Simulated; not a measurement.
AsRu:

```xyz
8
Lattice="5.7315 0.0000 0.0000 0.0000 3.3428 0.0000 0.0000 0.0000 6.3687" Properties=species:S:1:pos:R:3 pbc="T T T"
Ru    0.0311    2.5071    1.3022
Ru    5.7004    0.8357    5.0665
Ru    2.8969    2.5071    1.8822
Ru    2.8346    0.8357    4.4865
As    4.6069    2.5071    3.6295
As    1.1246    0.8357    2.7391
As    1.7411    2.5071    5.9235
As    3.9904    0.8357    0.4452
```

The cell is a database's computed one.

Base run:

- Program: an electronic-structure code
- Functional: PBEsol
- Potentials or basis: built-in PAW
- Cutoff: 420 eV (not typed: the program's choice for these potentials)
- k mesh: 5 × 8 × 4
- Occupations: fermi-dirac, width 0.05 eV
- Spin: no spin polarisation
- Hubbard terms: Ru d U = 5 eV

Its results: band gap on the k mesh none (metal or under the smearing width); pressure -5.7 GPa; largest force 0.449 eV/Å.

Question: The run is repeated on the same cell with these changes: hubbard terms from Ru d U = 5 eV to Ru d U = 1 eV. What comes out?

Answer: Band gap on the k mesh none (metal or under the smearing width); pressure -4.7 GPa; largest force 0.053 eV/Å.

Caveats: U without spin polarisation on a metal has little footing; the PAW data sets come from PBE, with cores solved anew for the run's functional, which leaves a small shift of forces and pressure; the U is typed as a test and isn't derived for this compound.

Cost: of two timed runs behind this (PBEsol+U band structure; inputs of 8 atoms), the shorter needed 22 s of wall time and the longer 23 s, on 4 threads of Arm Neoverse V1. Launch command: `dft run input.yaml --threads 4 --pin off --max-ram 11264MiB --backend cpu --events-out ev --progress --plain --runs-dir out`. The hosts were shared, so the times are rough. The program was a development build.
